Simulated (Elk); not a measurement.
# CdSe: the change of interstitial charge with volume per atom

Results calculated with Elk 11.2.3 patched, not measured. All-electron APW+lo DFT of a crystal at fixed atoms; charges and moments inside the muffin-tin spheres and between them, moments signed along the start.

Cell of the first row (space group Fm-3m, No. 225):
```
CELL_PARAMETERS angstrom
0.00000 2.81530 2.81530
2.81530 0.00000 2.81530
2.81530 2.81530 0.00000
ATOMIC_POSITIONS crystal
Cd 0.00000 0.00000 0.00000
Se 0.50000 0.50000 0.50000
```

Settings of every row: method all-electron APW+lo; functional PBE; relativity scalar; k mesh 10x10x10; filling fermi-dirac; smearing width 0.0816 eV; radius times cutoff 8; density cutoff 16 1/bohr; wave l max 10; potential l max 7; inner l max 3; radial mesh scale 2; empty states per atom 8; radial step 4; loop limit 120; point nuclei yes; added local orbitals none.

Atom:
```csv
element,start moment (sign of the seed field),sphere radius (Å)
Cd,0,1.3759
Se,0,1.27
```

Limits: the cell comes from a prototype or a list of computed structures and needn't be the stable phase.

```csv
row,volume per atom (Å³),interstitial charge (electrons)
1,22.314,2.9176
2,22.788,2.9555
3,23.263,?
4,23.5,3.0076
5,23.738,3.0238
6,23.975,3.0395
7,24.213,3.0546
8,24.687,3.0835
9,25.162,3.1104
```

Question: what interstitial charge should row 3 give?

Worked fit of interstitial charge. Take t = volume per atom − 24, in Å³. The shown rows have t = -1.686, -1.212, -0.5, -0.262, -0.025, 0.213, 0.687, 1.162. Least squares give interstitial charge = 3.04118 + 0.065053 × t − 0.004822 × t² electrons; a straight line predicts inner rows, each left out in turn, worse (root mean square 0.0032 against 0.00021 electrons). The rows lie off it by -0.0002, 0.0002, 0.0002, 0.0000, -0.0001, -0.0002, -0.0001, 0.0001. The withheld row has t = -0.737, so the fit gives 3.04118 + 0.065053 × (-0.737) − 0.004822 × (-0.737)² = 2.9906 electrons.

The calculation gave 2.9908 electrons. The fit lies 0.0002 electrons (0.1 % of the column's range) below it; its largest miss of a shown row is 0.0002 electrons.

Timing: 9 timed runs behind this (inputs of 2 atoms) took 47 to 63 s of wall time each (median 49 s), on one thread of Arm Neoverse N1 or Arm Neoverse V2. Launch command: `OMP_NUM_THREADS=1 elk`. The hosts were shared, so the times are rough.
